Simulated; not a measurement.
**Relaxation of LuBi2BrO4**

The start is LuBi2BrO4, a database structure at a slightly changed volume. Where does it settle when we relax cell and atoms at 20 GPa, and what is it like there?

All numbers below are computed with an electronic-structure code (DFT, PBE, no spin polarisation, plane waves, PAW).

### Step 1. Geometry

Symmetry: P4/mmm, No. 123, tetragonal system. The conventional cell has a = 3.822 Å, b = 3.822 Å, c = 9.075 Å, α = 90.00°, β = 90.00°, γ = 90.00°. Lu (site symmetry 4/mmm) has 8 O at 2.33 Å as nearest neighbours. Bi (site symmetry 4mm) has 4 O at 2.22 Å as nearest neighbours. Around O (site symmetry 2mm) lie 2 Bi at 2.22 Å and 2 Lu at 2.33 Å. Around Br (site symmetry 4/mmm) lie 8 Bi at 3.41 Å.

Coordinates:

```
Lu Bi O Br
1.0
     3.82165    0.00000    0.00000
     0.00000    3.82165    0.00000
     0.00000    0.00000    9.07453
Lu Bi O Br
1 2 4 1
Direct
  0.00000 0.00000 0.00000
  0.50000 0.50000 0.72930
  0.50000 0.50000 0.27070
  0.50000 0.00000 0.85400
  0.00000 0.50000 0.85400
  0.50000 0.00000 0.14600
  0.00000 0.50000 0.14600
  0.00000 0.00000 0.50000
```

It starts from an earlier solution of the starting cell (checkpoint.read).

### Step 2. The walk to rest

The input, input.yaml:

```yaml
crystal:
  lattice:
    - [3.82165, 0.0, 0.0]
    - [0.0, 3.82165, 0.0]
    - [0.0, 0.0, 9.074527]
  atoms:
    - { symbol: Lu, position: [0.0, 0.0, 0.0] }
    - { symbol: Bi, position: [0.5, 0.5, 0.7293] }
    - { symbol: Bi, position: [0.5, 0.5, 0.2707] }
    - { symbol: O, position: [0.5, 0.0, 0.854] }
    - { symbol: O, position: [0.0, 0.5, 0.854] }
    - { symbol: O, position: [0.5, 0.0, 0.146] }
    - { symbol: O, position: [0.0, 0.5, 0.146] }
    - { symbol: Br, position: [0.0, 0.0, 0.5] }
  symmetry: { tolerance: 0.0003 }
kpoints:
  mp_grid: { grid: [8, 8, 4], shift: [0, 0, 0] }
magnetization:
  spin_polarized: false
scf:
  occupations: { method: fermi_dirac }
  lower_state_search: "off"
hamiltonian:
  pseudopotentials: { kind: paw }
  xc: pbe
basis:
  ecutwfc: 420
  fft_grid_basis: typed
relax:
  max_steps: 80
  cell: { p_target: 20.0 }
output:
  forces: true
  stress: true
  eigenvalues: true
  bader: true
  populations: true
  elf: true
  write_potential: true
  volumetric_format: npy
  dos:
    e_range: [-12, 8]
    de: 0.05
    projected: { site_lists: { Bi: [Bi], Br: [Br], Lu: [Lu], O: [O] } }
  write_density: true
checkpoint:
  read: saved_state
```

The run is started by

```sh
$ dft run input.yaml --threads 2 --pin off --max-ram 2560MiB --backend cpu --events-out ev --progress --plain --runs-dir out
```

Before running it: what results should come out? Wanted: moves; largest move; cell; volume; pressure at the end; gap; least direct gap; Bader charges.

As calculated:

| quantity | value |
| --- | --- |
| moves | 5 |
| largest move | 0.18 Å (Bi) |
| space group (0.01 Å), before / after | P4/mmm / P4/mmm |
| cell | a = 3.743 Å, b = 3.743 Å, c = 8.290 Å, α = 90.00°, β = 90.00°, γ = 90.00° |
| volume | 14.51 Å³/atom (-12.4 %) |
| pressure at the end | 20.00 GPa |
| gap (mesh) | 1.09 eV, indirect |
| least direct gap | 1.34 eV |
| Bader charges | Lu +2.18, Bi +1.76, O -1.26, Br -0.66 e |

**Reading.** The volume shrank by 12.4 %, and the largest move of an atom is 0.18 Å apart from the change of the cell. The run held to 16 symmetry operations, so a lower structure without them is not ruled out. The levels show a gap of 1.09 eV, with the least direct gap at 1.34 eV; within 0.7 eV of the edges the states project mainly on O p (62 %) below and Bi p (57 %) above. The run has no spin-orbit coupling, which matters for the gap with elements this heavy. By Bader's partition Lu gives up most (+2.18 e) and O takes most (-1.26 e).

Time and hardware: the run behind this (8 atoms in its input) needed 2.7 min on 2 threads of Arm Neoverse V1, with a peak memory of 0.61 GiB. The host was shared with other jobs. The program was a development build.
